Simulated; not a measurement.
All numbers below come from DFT PBE, scalar-relativistic, plane waves, PAW. All cells share a 420 eV cutoff and Γ-centred k meshes spaced at most about 0.3 Å⁻¹ (about 0.25 or finer for metals, 2π included). No spin polarisation.

Temperature and zero-point effects are left out.

Two forms of Ti₃Al were relaxed alike.

A.

```xyz
4
Lattice="0.0000 3.2219 3.2219 3.2219 0.0000 3.2219 3.2219 3.2219 0.0000" Properties=species:S:1:pos:R:3 pbc="T T T"
Ti    4.8328    4.8328    4.8328
Ti    1.6109    1.6109    1.6109
Ti    0.0000    0.0000    0.0000
Al    3.2219    3.2219    3.2219
```

B.

```xyz
8
Lattice="5.1194 0.0000 0.0000 0.0000 5.1194 0.0000 0.0000 0.0000 5.1194" Properties=species:S:1:pos:R:3 pbc="T T T"
Ti    2.5597    1.2798    0.0000
Ti    0.0000    2.5597    3.8395
Ti    1.2798    0.0000    2.5597
Ti    2.5597    3.8395    0.0000
Ti    0.0000    2.5597    1.2798
Ti    3.8395    0.0000    2.5597
Al    2.5597    2.5597    2.5597
Al    0.0000    0.0000    0.0000
```

Question: Which would you expect to be lower, and how large is the difference?

Answer: B is lower, by 82 meV/atom. A has the BiF3 (D0_3) type, space group Fm-3m (No. 225), 16.7 Å³/atom and no gap on its mesh; B has the A15 type, space group Pm-3n (No. 223), 16.8 Å³/atom and no gap. Counting all near atoms (those within 1.25 times the shortest distance at each site; a plus sign parts nearer from farther groups), A has Ti 8+6, Al 8+6 and B has Ti 2+12, Al 12. Origin: A, reached from a Materials Project cell; B, invented. The lowest form computed isn't among them: it has the Ni3Sn (D0_19) type, space group P6_3/mmc (No. 194), 16.7 Å³/atom, is reached from a cell as deposited in COD and lies 62 meV/atom below the best shown.

Cells relaxed within their symmetry can be saddle points. Some types were kept out of the candidates beforehand, so the set may lack a known form.
